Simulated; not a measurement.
**ZrS: rattled cells**

Aim: for ZrS, see what random moves of the atoms cost.

The COD entry's cell or inner coordinates are ideal or old and differ from later refinements, so a difference from it is no clean test against experiment.

Computed with an electronic-structure code (DFT PBE, scalar-relativistic, plane waves, PAW, unless a step's input says otherwise).

## Step 1: The system as given

It takes space group Fm-3m (No. 225, cubic). Conventional cell: a = 5.250 Å, b = 5.250 Å, c = 5.250 Å, α = 90.00°, β = 90.00°, γ = 90.00°. Around Zr (site symmetry m-3m) lie 6 S at 2.62 Å. Around S (site symmetry m-3m) lie 6 Zr at 2.62 Å.

Coordinates:

```
Zr S
1.0
     0.00000    2.62500    2.62500
     2.62500    0.00000    2.62500
     2.62500    2.62500    0.00000
Zr S
1 1
Direct
  0.00000 0.00000 0.00000
  0.50000 0.50000 0.50000
```

The structure comes from the Crystallography Open Database.

## Step 2: A first look at the start

input.yaml

```yaml
crystal:
  lattice:
    - [0.0, 2.625, 2.625]
    - [2.625, 0.0, 2.625]
    - [2.625, 2.625, 0.0]
  atoms:
    - { symbol: Zr, position: [0.0, 0.0, 0.0] }
    - { symbol: S, position: [0.5, 0.5, 0.5] }
basis:
  ecutwfc: 300.0
kpoints:
  mp_grid: { grid: [6, 6, 6] }
hamiltonian:
  xc: pbe
scf:
  occupations: { method: gaussian, width: 0.1 }
output:
  forces: true
  stress: true
  eigenvalues: true
```

Started as:

```console
dft run input.yaml --threads 1 --pin off --max-ram 2560MiB --backend cpu --events-out ev --progress --plain --runs-dir out
```

Log (excerpt; [...] marks lines left out):

```text
Warning: basis.ecutwfc = 300 eV is below the records' recommended 420 eV, and the density's cutoff is lower with it unless basis.ecutrho_ratio is high enough to keep the records' density cutoff: compare with a run at a higher cutoff
Warning: RAYON_NUM_THREADS=1 ignored (pool sized by the plan → 1); use --threads N
[...]
Pseudopotentials: kind: paw
Pseudopotential: Zr, paw, valence charge 12, recommended cutoff 420 eV (normal), Zr.paw
Pseudopotential: S, paw, valence charge 6, recommended cutoff 420 eV (normal), S.paw
Functional definition: PBE
[...]
Crystal: 2 atoms, lattice volume = 36.176 Å³
Basis set: ecut = 300 eV, 411 PW (Γ), exchange–correlation on 48×48×48 points (8 copies of the dense FFT grid, shifted against one another)
Bands: 13, of which v1, the nominal top of the filled ones, is band 9 counted from 1 (8 counted from 0)
Symmetry: 48 space group operations
Space group: Fm-3m (ITA 225), of the structure as read, at distance tolerance 3.3e-5 Å
k-points: 16 of 216
[...]
SCF iter   1: F=—  HF=-5088.613111 eV  |F-HF|=—  |Δ(HF+E_count)|=         —  Δρ=2.97e-3  dr2=2.22e-3  ethr=1.77e-3  ⟨swp⟩=5.3  Hψ=2523  notcnv=0
[...]
SCF iter   6: F=-5088.611126 eV  HF=-5088.611126 eV  |F-HF|=5.17e-10  |Δ(HF+E_count)|=   8.79e-8  Δρ=4.70e-6  dr2=5.82e-9  ethr=5.56e-10  ⟨swp⟩=6.9  Hψ=1016  notcnv=0
[...]
SCF converged after 6 iterations
Free energy (F): -5088.611126 eV
[...]
E sigma→0 (E₀):  -5088.604483 eV
Entropy (-TS):   -0.013286 eV (-6.643 meV/atom)
Fermi energy:    14.708920 eV
[...]
--- Forces (eV/Å), atoms counted from 1 ---
  atom   1  Zr    -0.00000000     0.00000000    -0.00000000
  atom   2  S      0.00000000    -0.00000000    -0.00000000
[...]
--- Stress (GPa, compression-positive) ---
       -1.161821      -0.000000       0.000000
       -0.000000      -1.161821       0.000000
        0.000000       0.000000      -1.161821
  P = ⅓ Tr σ = -1.1618 GPa (-11.618 kbar)
--- Band table (eV; the first three rows and the last of 16) ---
  k-point 0: bands = ["-35.4252", "-13.3878", "-13.3878", "-13.3878", "-1.2435", "11.0705", "11.0705", "11.0705", "13.2601", "13.2601", "13.2601", "13.9302", "13.9302", "16.4737", "21.8338", "26.7303", "26.7303"]
[...]
```

It took 0.68 s on 1 thread of Arm Neoverse V2, shared host; peak memory 0.26 GiB.

No relaxation comes first: the listed cell is the starting point.

## Step 3: The undisturbed cell

input.yaml

```yaml
crystal:
  lattice:
    - [5.25, 0.0, 0.0]
    - [0.0, -5.25, 0.0]
    - [0.0, 0.0, -5.25]
  atoms:
    - { symbol: Zr, position: [0.0, 0.5, 0.5] }
    - { symbol: Zr, position: [0.5, 0.0, 0.5] }
    - { symbol: Zr, position: [0.5, 0.5, 0.0] }
    - { symbol: Zr, position: [0.0, 0.0, 0.0] }
    - { symbol: S, position: [0.5, 0.0, 0.0] }
    - { symbol: S, position: [0.0, 0.5, 0.0] }
    - { symbol: S, position: [0.0, 0.0, 0.5] }
    - { symbol: S, position: [0.5, 0.5, 0.5] }
basis:
  ecutwfc: 300.0
kpoints:
  mp_grid: { grid: [6, 6, 6] }
hamiltonian:
  xc: pbe
scf:
  occupations: { method: gaussian, width: 0.15 }
output:
  forces: true
  stress: true
  eigenvalues: true
```

Started as:

```console
dft run input.yaml --threads 1 --pin off --max-ram 2560MiB --backend cpu --events-out ev --progress --plain --runs-dir out
```

Log (excerpt; [...] marks lines left out):

```text
Warning: basis.ecutwfc = 300 eV is below the records' recommended 420 eV, and the density's cutoff is lower with it unless basis.ecutrho_ratio is high enough to keep the records' density cutoff: compare with a run at a higher cutoff
Warning: RAYON_NUM_THREADS=1 ignored (pool sized by the plan → 1); use --threads N
[...]
[... 4 set-up lines as earlier in the session ...]
[...]
Crystal: 8 atoms, lattice volume = 144.703 Å³
Basis set: ecut = 300 eV, 1743 PW (Γ), exchange–correlation on 60×60×60 points (8 copies of the dense FFT grid, shifted against one another)
Bands: 44, of which v1, the nominal top of the filled ones, is band 36 counted from 1 (35 counted from 0)
Symmetry: 192 space group operations
Space group: Fm-3m (ITA 225), of the structure as read, at distance tolerance 5.3e-5 Å
k-points: 20 of 216
[...]
SCF iter   6: F=-20354.592944 eV  HF=-20354.592944 eV  |F-HF|=1.49e-9  |Δ(HF+E_count)|=   2.33e-8  Δρ=1.29e-6  dr2=1.51e-9  ethr=6.99e-11  ⟨swp⟩=4.6  Hψ=3021  notcnv=0
[...]
SCF converged after 6 iterations
Free energy (F): -20354.592944 eV
[...]
E sigma→0 (E₀):  -20354.555058 eV
Entropy (-TS):   -0.075772 eV (-9.471 meV/atom)
Fermi energy:    14.649118 eV
[...]
--- Forces (eV/Å), atoms counted from 1 ---
  atom   1  Zr     0.00000000     0.00000000    -0.00000000
  atom   2  Zr     0.00000000     0.00000000     0.00000000
  atom   3  Zr     0.00000000     0.00000000    -0.00000000
  atom   4  Zr     0.00000000     0.00000000    -0.00000000
  atom   5  S      0.00000000     0.00000000     0.00000000
  atom   6  S      0.00000000     0.00000000    -0.00000000
  atom   7  S      0.00000000     0.00000000     0.00000000
  atom   8  S      0.00000000     0.00000000    -0.00000000
[...]
--- Stress (GPa, compression-positive) ---
       -1.413493      -0.000000      -0.000000
       -0.000000      -1.413493      -0.000000
       -0.000000       0.000000      -1.413493
  P = ⅓ Tr σ = -1.4135 GPa (-14.135 kbar)
--- Band table (eV; the first three rows and the last of 20) ---
[...]
```

It took 4.7 s on 1 thread of Arm Neoverse V2, shared host; peak memory 0.36 GiB.

The cell is repeated 4 times, 8 atoms in all. The reference gives a free energy of -20354.5929 eV, pressure -1.41 GPa, largest force 0.000 eV/Å and gap on the mesh none (metal).

## Step 4: Setting up rattled cells

All atoms are moved at random with no net shift, in some cells together with a random strain.

## Step 5: rms move = 0.222 Å

input.yaml

```yaml
crystal:
  lattice:
    - [5.4180814172, -0.0905669151, 0.0792227617]
    - [0.0905669151, -4.9871202666, -0.1385444277]
    - [-0.0792227617, -0.1385444277, -5.1204189339]
  atoms:
    - { symbol: Zr, position: [-0.0480812151, 0.4909928945, 0.491153636] }
    - { symbol: Zr, position: [0.5231485227, 0.0317647192, 0.5124875787] }
    - { symbol: Zr, position: [0.5177305421, 0.5222825067, 0.0142836806] }
    - { symbol: Zr, position: [0.0030968528, -0.0054288908, 0.0046136592] }
    - { symbol: S, position: [0.5032851112, 0.0078103987, 0.0122861786] }
    - { symbol: S, position: [-0.0203795282, 0.4851469146, -0.0235069732] }
    - { symbol: S, position: [0.0351322278, -0.048097654, 0.4523005589] }
    - { symbol: S, position: [0.4860674866, 0.5155291111, 0.5363816813] }
basis:
  ecutwfc: 300.0
kpoints:
  mp_grid: { grid: [6, 6, 6] }
hamiltonian:
  xc: pbe
scf:
  occupations: { method: gaussian, width: 0.15 }
output:
  forces: true
  stress: true
  eigenvalues: true
```

Started as:

```console
dft run input.yaml --threads 1 --pin off --max-ram 2560MiB --backend cpu --events-out ev --progress --plain --runs-dir out
```

Log (excerpt; [...] marks lines left out):

```text
Warning: basis.ecutwfc = 300 eV is below the records' recommended 420 eV, and the density's cutoff is lower with it unless basis.ecutrho_ratio is high enough to keep the records' density cutoff: compare with a run at a higher cutoff
Warning: RAYON_NUM_THREADS=1 ignored (pool sized by the plan → 1); use --threads N
[...]
[... 4 set-up lines as earlier in the session ...]
[...]
Crystal: 8 atoms, lattice volume = 138.178 Å³
Basis set: ecut = 300 eV, 1635 PW (Γ), exchange–correlation on 64×60×60 points (8 copies of the dense FFT grid, shifted against one another)
Bands: 44, of which v1, the nominal top of the filled ones, is band 36 counted from 1 (35 counted from 0)
Symmetry: 1 space group operations
Space group: P1 (ITA 1), of the structure as read, at distance tolerance 5.2e-5 Å
k-points: 112 of 216 (time reversal used)
[...]
SCF iter   7: F=-20353.342974 eV  HF=-20353.342974 eV  |F-HF|=2.29e-8  |Δ(HF+E_count)|=   7.74e-9  Δρ=3.44e-6  dr2=3.50e-8  ethr=1.39e-10  ⟨swp⟩=8.6  Hψ=17740  notcnv=0
[...]
SCF converged after 7 iterations
Free energy (F): -20353.342974 eV
[...]
E sigma→0 (E₀):  -20353.316845 eV
Entropy (-TS):   -0.052257 eV (-6.532 meV/atom)
Fermi energy:    15.220460 eV
[...]
--- Forces (eV/Å), atoms counted from 1 ---
  atom   1  Zr    -0.25126847     2.21304497     0.71612245
  atom   2  Zr     0.90161381     1.19695660     0.29132920
  atom   3  Zr    -0.10390381     0.91952298    -1.14302634
  atom   4  Zr    -0.49720606     0.50096909     2.90548604
  atom   5  S     -0.33221015    -0.82390726     0.02601523
  atom   6  S      1.14045791    -0.67607317    -0.67701120
  atom   7  S      0.03044180    -2.47269176    -3.42219246
  atom   8  S     -0.88797189    -0.85781145     1.30328341
[...]
--- Stress (GPa, compression-positive) ---
       -1.165447      -0.190718      -2.017718
       -0.190717      20.450582      -2.223552
       -2.017718      -2.223552      13.485365
  P = ⅓ Tr σ = 10.9235 GPa (109.235 kbar)
--- Band table (eV; the first three rows and the last of 112) ---
[...]
```

Run time: 39 s. Hardware: 1 thread of Arm Neoverse V2, shared host; peak memory 0.53 GiB.

## Step 6: Point rms move = 0.072 Å

input.yaml

```yaml
crystal:
  lattice:
    - [5.25, 0.0, 0.0]
    - [0.0, -5.25, 0.0]
    - [0.0, 0.0, -5.25]
  atoms:
    - { symbol: Zr, position: [-0.0027719162, 0.5207168522, 0.4975940053] }
    - { symbol: Zr, position: [0.4984822699, -0.0133345422, 0.5049053858] }
    - { symbol: Zr, position: [0.5114629168, 0.5017354655, -0.0079157841] }
    - { symbol: Zr, position: [0.0062871448, 0.0023450186, -0.0032576768] }
    - { symbol: S, position: [0.4892844481, 0.0020903975, 0.0077270938] }
    - { symbol: S, position: [-0.0027663644, 0.4980025257, 0.0109222475] }
    - { symbol: S, position: [-0.0012051094, 0.0021124489, 0.5000676291] }
    - { symbol: S, position: [0.5012266106, 0.4863318337, 0.4899570994] }
basis:
  ecutwfc: 300.0
kpoints:
  mp_grid: { grid: [6, 6, 6] }
hamiltonian:
  xc: pbe
scf:
  occupations: { method: gaussian, width: 0.15 }
output:
  forces: true
  stress: true
  eigenvalues: true
```

Started as:

```console
dft run input.yaml --threads 1 --pin off --max-ram 2560MiB --backend cpu --events-out ev --progress --plain --runs-dir out
```

Log (excerpt; [...] marks lines left out):

```text
[...]
SCF converged after 6 iterations
Free energy (F): -20354.567441 eV
[...]
E sigma→0 (E₀):  -20354.530105 eV
Entropy (-TS):   -0.074670 eV (-9.334 meV/atom)
Fermi energy:    14.595836 eV
[...]
--- Forces (eV/Å), atoms counted from 1 ---
  atom   1  Zr     0.04613238     0.13667105    -0.57603405
  atom   2  Zr     0.08462850     0.42048167    -0.31846791
  atom   3  Zr    -0.27055886    -0.32995382     0.35726462
  atom   4  Zr    -0.55265832     0.38100359     0.14112526
  atom   5  S      0.54454780     0.01518928     0.07641477
  atom   6  S      0.42320156    -0.02450320     0.43369643
  atom   7  S     -0.06257773    -0.63714330     0.05831416
  atom   8  S     -0.21271091     0.03826312    -0.17230780
[...]
--- Stress (GPa, compression-positive) ---
       -1.543799      -0.024392      -0.013989
       -0.024392      -0.045253       0.052696
       -0.013989       0.052696      -1.270827
  P = ⅓ Tr σ = -0.9533 GPa (-9.533 kbar)
--- Band table (eV; the first three rows and the last of 112) ---
[...]
```

Wall time 39 s (1 thread of Arm Neoverse V2, shared host); peak memory 0.53 GiB.

## Step 7: At rms move = 0.387 Å

input.yaml

```yaml
crystal:
  lattice:
    - [5.25, 0.0, 0.0]
    - [0.0, -5.25, 0.0]
    - [0.0, 0.0, -5.25]
  atoms:
    - { symbol: Zr, position: [0.0984642898, 0.5314520981, 0.4116407687] }
    - { symbol: Zr, position: [0.4368654618, -0.0369882132, 0.4711197113] }
    - { symbol: Zr, position: [0.5591766219, 0.5059845235, 0.0054687311] }
    - { symbol: Zr, position: [-0.0453230848, 0.0265443358, -0.0194701572] }
    - { symbol: S, position: [0.5206167487, -0.0029417565, 0.0711269988] }
    - { symbol: S, position: [-0.0033078623, 0.464348587, 0.0349131956] }
    - { symbol: S, position: [-0.0107662795, -0.0040879073, 0.5234022724] }
    - { symbol: S, position: [0.4442741046, 0.5156883325, 0.5017984793] }
basis:
  ecutwfc: 300.0
kpoints:
  mp_grid: { grid: [6, 6, 6] }
hamiltonian:
  xc: pbe
scf:
  occupations: { method: gaussian, width: 0.15 }
output:
  forces: true
  stress: true
  eigenvalues: true
```

Started as:

```console
dft run input.yaml --threads 1 --pin off --max-ram 2560MiB --backend cpu --events-out ev --progress --plain --runs-dir out
```

Log (excerpt; [...] marks lines left out):

```text
Warning: basis.ecutwfc = 300 eV is below the records' recommended 420 eV, and the density's cutoff is lower with it unless basis.ecutrho_ratio is high enough to keep the records' density cutoff: compare with a run at a higher cutoff
Warning: RAYON_NUM_THREADS=1 ignored (pool sized by the plan → 1); use --threads N
[...]
[... 4 set-up lines as earlier in the session ...]
[...]
Crystal: 8 atoms, lattice volume = 144.703 Å³
Basis set: ecut = 300 eV, 1743 PW (Γ), exchange–correlation on 60×60×60 points (8 copies of the dense FFT grid, shifted against one another)
Bands: 44, of which v1, the nominal top of the filled ones, is band 36 counted from 1 (35 counted from 0)
[... 1 set-up line as earlier in the session ...]
Space group: P1 (ITA 1), of the structure as read, at distance tolerance 5.3e-5 Å
k-points: 112 of 216 (time reversal used)
[...]
SCF iter   8: F=-20345.429185 eV  HF=-20345.429185 eV  |F-HF|=5.18e-8  |Δ(HF+E_count)|=   4.23e-8  Δρ=5.09e-6  dr2=8.94e-8  ethr=1.39e-10  ⟨swp⟩=8.0  Hψ=19149  notcnv=0
[...]
SCF converged after 8 iterations
Free energy (F): -20345.429185 eV
[...]
E sigma→0 (E₀):  -20345.393899 eV
Entropy (-TS):   -0.070573 eV (-8.822 meV/atom)
Fermi energy:    14.068461 eV
[...]
--- Forces (eV/Å), atoms counted from 1 ---
  atom   1  Zr   -17.34620698    -0.74605687    -4.12790126
  atom   2  Zr     2.28299643    -1.97544821    -5.51660430
  atom   3  Zr    -3.14307704    -0.37095542     0.07276281
  atom   4  Zr     2.74262414     2.71766408    -1.46634013
  atom   5  S     -1.67484506    -0.70840121     6.25039408
  atom   6  S      0.97104046    -1.16730993     7.93094454
  atom   7  S     -2.22393108    -0.87556960     1.50930301
  atom   8  S     18.39142957     3.12602160    -4.65262358
[...]
--- Stress (GPa, compression-positive) ---
       53.498951      -0.059660      -8.869722
       -0.059660       9.982896       1.832413
       -8.869723       1.832413      32.808439
  P = ⅓ Tr σ = 32.0968 GPa (320.968 kbar)
--- Band table (eV; the first three rows and the last of 112) ---
[...]
```

It took 45 s on 1 thread of Arm Neoverse V2, shared host; peak memory 0.54 GiB.

## Step 8: Point rms move = 0.054 Å

input.yaml

```yaml
crystal:
  lattice:
    - [5.2922502183, -0.0707606934, -0.118225483]
    - [0.0707606934, -5.1603106222, 0.0718172245]
    - [0.118225483, 0.0718172245, -5.471795277]
  atoms:
    - { symbol: Zr, position: [-0.0018684979, 0.4893167362, 0.4919631212] }
    - { symbol: Zr, position: [0.4970327804, -0.0067656974, 0.5023020203] }
    - { symbol: Zr, position: [0.5080878702, 0.4962159764, 0.0095402116] }
    - { symbol: Zr, position: [0.0014711275, 0.0078029623, -0.0037869972] }
    - { symbol: S, position: [0.4927210434, -0.0016954117, 0.0012293193] }
    - { symbol: S, position: [-0.0080259443, 0.5110396559, 0.0038263766] }
    - { symbol: S, position: [0.0054605164, 9.61037e-05, 0.4984695983] }
    - { symbol: S, position: [0.5051211043, 0.5039896746, 0.4964563499] }
basis:
  ecutwfc: 300.0
kpoints:
  mp_grid: { grid: [6, 6, 6] }
hamiltonian:
  xc: pbe
scf:
  occupations: { method: gaussian, width: 0.15 }
output:
  forces: true
  stress: true
  eigenvalues: true
```

Started as:

```console
dft run input.yaml --threads 1 --pin off --max-ram 2560MiB --backend cpu --events-out ev --progress --plain --runs-dir out
```

Log (excerpt; [...] marks lines left out):

```text
Warning: basis.ecutwfc = 300 eV is below the records' recommended 420 eV, and the density's cutoff is lower with it unless basis.ecutrho_ratio is high enough to keep the records' density cutoff: compare with a run at a higher cutoff
Warning: RAYON_NUM_THREADS=1 ignored (pool sized by the plan → 1); use --threads N
[...]
[... 4 set-up lines as earlier in the session ...]
[...]
Crystal: 8 atoms, lattice volume = 149.305 Å³
Basis set: ecut = 300 eV, 1769 PW (Γ), exchange–correlation on 60×60×64 points (8 copies of the dense FFT grid, shifted against one another)
Bands: 44, of which v1, the nominal top of the filled ones, is band 36 counted from 1 (35 counted from 0)
[... 2 set-up lines as earlier in the session ...]
k-points: 112 of 216 (time reversal used)
[...]
SCF iter   7: F=-20354.267988 eV  HF=-20354.267988 eV  |F-HF|=6.41e-9  |Δ(HF+E_count)|=   2.11e-9  Δρ=2.12e-6  dr2=1.25e-8  ethr=1.39e-10  ⟨swp⟩=7.6  Hψ=16860  notcnv=0
[...]
SCF converged after 7 iterations
Free energy (F): -20354.267988 eV
[...]
E sigma→0 (E₀):  -20354.233387 eV
Entropy (-TS):   -0.069201 eV (-8.650 meV/atom)
Fermi energy:    14.084776 eV
[...]
--- Forces (eV/Å), atoms counted from 1 ---
  atom   1  Zr     0.16576652    -0.33347333     0.01949251
  atom   2  Zr     0.23903427    -0.43859218     0.04515987
  atom   3  Zr    -0.31625612     0.03726221    -0.04682773
  atom   4  Zr    -0.26469417    -0.17916737    -0.00042680
  atom   5  S      0.21274153    -0.00418028     0.04614740
  atom   6  S      0.49497150     0.14338176     0.26334441
  atom   7  S     -0.25496976     0.35651854    -0.02159382
  atom   8  S     -0.27659108     0.41824660    -0.30529738
[...]
--- Stress (GPa, compression-positive) ---
       -4.656925       0.647294       0.876730
        0.647293       2.037257       0.482879
        0.876730       0.482879      -8.981982
  P = ⅓ Tr σ = -3.8672 GPa (-38.672 kbar)
--- Band table (eV; the first three rows and the last of 112) ---
[...]
```

Wall time 42 s (1 thread of Arm Neoverse V2, shared host); peak memory 0.54 GiB.

## Step 9: At rms move = 0.314 Å

input.yaml

```yaml
crystal:
  lattice:
    - [5.1883091247, -0.0361406417, 0.0173309802]
    - [0.0361406417, -5.3726582803, 0.0264091485]
    - [-0.0173309802, 0.0264091485, -5.3576663852]
  atoms:
    - { symbol: Zr, position: [0.0783282422, 0.5104761046, 0.467649279] }
    - { symbol: Zr, position: [0.4954118685, 0.0150877154, 0.537573633] }
    - { symbol: Zr, position: [0.4587787183, 0.5507834534, -0.0473714777] }
    - { symbol: Zr, position: [0.0101538171, -0.0238344053, 0.0307015664] }
    - { symbol: S, position: [0.4934109823, -0.0277989642, -0.0166245141] }
    - { symbol: S, position: [-0.0590989094, 0.4843365174, 0.0080230796] }
    - { symbol: S, position: [-0.0017333072, -0.0523320848, 0.4859466619] }
    - { symbol: S, position: [0.5247485882, 0.5432816636, 0.534101772] }
basis:
  ecutwfc: 300.0
kpoints:
  mp_grid: { grid: [6, 6, 6] }
hamiltonian:
  xc: pbe
scf:
  occupations: { method: gaussian, width: 0.15 }
output:
  forces: true
  stress: true
  eigenvalues: true
```

Started as:

```console
dft run input.yaml --threads 1 --pin off --max-ram 2560MiB --backend cpu --events-out ev --progress --plain --runs-dir out
```

Log (excerpt; [...] marks lines left out):

```text
[...]
SCF converged after 8 iterations
Free energy (F): -20352.365956 eV
[...]
E sigma→0 (E₀):  -20352.332937 eV
Entropy (-TS):   -0.066038 eV (-8.255 meV/atom)
Fermi energy:    13.787743 eV
[...]
--- Forces (eV/Å), atoms counted from 1 ---
  atom   1  Zr    -2.36567112     1.92926171    -0.31300356
  atom   2  Zr    -0.30956645    -0.76074230     1.53741734
  atom   3  Zr    -1.23378907     3.06870631    -3.39349984
  atom   4  Zr    -0.55926584    -0.07168120     1.22999263
  atom   5  S      0.80656063    -3.50137950    -2.04691569
  atom   6  S      1.23012141     0.38876245     0.72424539
  atom   7  S     -0.18841943    -2.25493938    -1.39043123
  atom   8  S      2.62004426     1.20200416     3.65219462
[...]
--- Stress (GPa, compression-positive) ---
        6.969263       0.932148      -0.464578
        0.932148       4.374421       0.775752
       -0.464578       0.775752       8.342646
  P = ⅓ Tr σ = 6.5621 GPa (65.621 kbar)
--- Band table (eV; the first three rows and the last of 112) ---
[...]
```

Run time: 45 s. Hardware: 1 thread of Arm Neoverse V2, shared host; peak memory 0.55 GiB.

## Step 10: All points together

Collected from the runs (energy zero: the undisturbed cell):

```csv
rms move (Å),ΔE (meV/atom),largest force (eV/Å),shortest distance (Å),pressure (GPa)
0.000,0.0,0.00,2.62,-1.4
0.054,40.6,0.59,2.52,-3.9
0.072,3.2,0.69,2.53,-1.0
0.222,156.2,4.22,2.29,10.9
0.314,278.4,4.74,2.27,6.6
0.387,1145.5,19.23,1.88,32.1
```

## Step 11: Outcome

| quantity | value |
| --- | --- |
| costliest cell | 1145.5 meV/atom at an rms move of 0.387 Å |

The settings of these runs were drawn from a wide range and may not be converged. The cost runs from 3.2 to 1145.5 meV/atom. Energy over the square of the rms move lies between 0.6 and 14.1 eV/Å² per atom; a harmonic solid under isotropic random moves would keep it roughly constant, while strain and close contacts change it. The settings are coarse, so take the values as rough. Where forces pass 15 eV/Å atoms stand far too close, the PAW spheres overlap strongly and those numbers are rough.
